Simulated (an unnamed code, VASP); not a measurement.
Two plane-wave programs on RbCl

```
Rb Cl
1.0
     3.82340   -0.08082   -0.08082
    -0.08082    3.82340   -0.08082
    -0.08082   -0.08082    3.82340
Rb Cl
1 1
Direct
  0.00000 0.00000 0.00000
  0.50000 0.50000 0.50000
```

Alike in both runs: task single point; functional PBEsol; k mesh 6 × 6 × 6; occupations gaussian, width 0.05 eV; no spin polarisation.

```csv
,VASP,unnamed code
version,VASP 6.6.1,unnamed code
potentials or method,"VASP PAW PBE potentials, release 64 (Rb_sv, Cl)","scalar-relativistic, plane waves, PAW"
plane-wave cutoff (eV),520,420
valence electrons in the cell,16,16
```

|  | VASP | unnamed code | unnamed code less VASP |
| --- | --- | --- | --- |
| gap on the k mesh at the Fermi level (eV) | 5.17 | 5.17 | +0.004 |
| least direct gap on the mesh (eV) | 5.23 | 5.23 | +0.003 |
| pressure (GPa) | 1.4 | 1.4 | -0.06 |
| largest component of the traceless stress (GPa) | 0.71 | 0.70 | -0.014 |

Caveats: the PAW data sets were made with another functional, which shifts forces and pressure a little (VASP). A k mesh can miss the band edges.

Time and hardware:

- unnamed code: 1.4 s of wall time on 1 thread of an Intel Xeon Platinum 8375C (Ice Lake), started by `dft run input.yaml --threads 1 --pin off --max-ram 2048MiB --backend cpu --events-out ev --progress --plain --runs-dir out`.

Each run was timed once on a shared host, so it is rough. A time includes anything else that the run computed. The unnamed code was a development build.
